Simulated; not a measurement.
## A series in volume scale on CaSe

All results are calculated. Free energy against uniform scaling of the volume at fixed shape and fractions; periodic cell, basis, potentials, k mesh and filling as listed.

The cell before it is scaled or strained (space group F-43m, No. 216):
```
CELL_PARAMETERS angstrom
0.00000 3.30000 3.30000
3.30000 0.00000 3.30000
3.30000 3.30000 0.00000
ATOMIC_POSITIONS crystal
Ca 0.00000 0.00000 0.00000
Se 0.75000 0.75000 0.75000
```

Settings of every row: functional LDA; dispersion none; potentials PAW; wave cutoff 489.8 eV; density cutoff 1959.2 eV; k mesh 5x5x5; k shift 0x0x0; occupations fixed; smearing width 0 eV; spin none.

Limits: minimum outside the range; the cell comes from a prototype or a list of computed structures and needn't be the stable phase.

| row | volume scale | V (Å³/atom) | energy above lowest point (meV/atom) |
| --- | --- | --- | --- |
| 1 | 0.94 | 33.781 | 0 |
| 2 | 0.96 | 34.5 | ? |
| 3 | 0.98 | 35.218 | 13.4 |
| 4 | 1 | 35.937 | 24.2 |
| 5 | 1.02 | 36.656 | 37.4 |
| 6 | 1.04 | 37.374 | 52.8 |
| 7 | 1.06 | 38.093 | 70.1 |

Question: what energy above lowest point should row 2 give?

Worked fit of energy above lowest point. Take u = (V_r/V)^(2/3) − 1 with V_r = 36.296 Å³ an atom, which is twice the finite (Eulerian) strain; such expansions in the strain, on which the Birch-Murnaghan equation of state is built, carry the rest volume and the bulk modulus. The shown rows have u = 0.04904, 0.0203, 0.00665, -0.00656, -0.01932, -0.0317. Least squares give energy above lowest point = 30.53 − 1002.5 × u + 7752 × u² meV/atom; a straight line predicts inner rows, each left out in turn, worse (root mean square 5.2 against 0.035 meV/atom). All shown rows lie on it to the printed digit. The withheld row has u = 0.03441, so the fit gives 30.53 − 1002.5 × (0.03441) + 7752 × (0.03441)² = 5.2 meV/atom.

The calculation gave 5.2 meV/atom. The fit meets it to the printed digit.

Time and hardware: 7 timed runs behind this (inputs of 2 atoms) took 1.2 to 1.4 s of wall time each (median 1.2 s), on one thread (processor not recorded). The program was a development build.
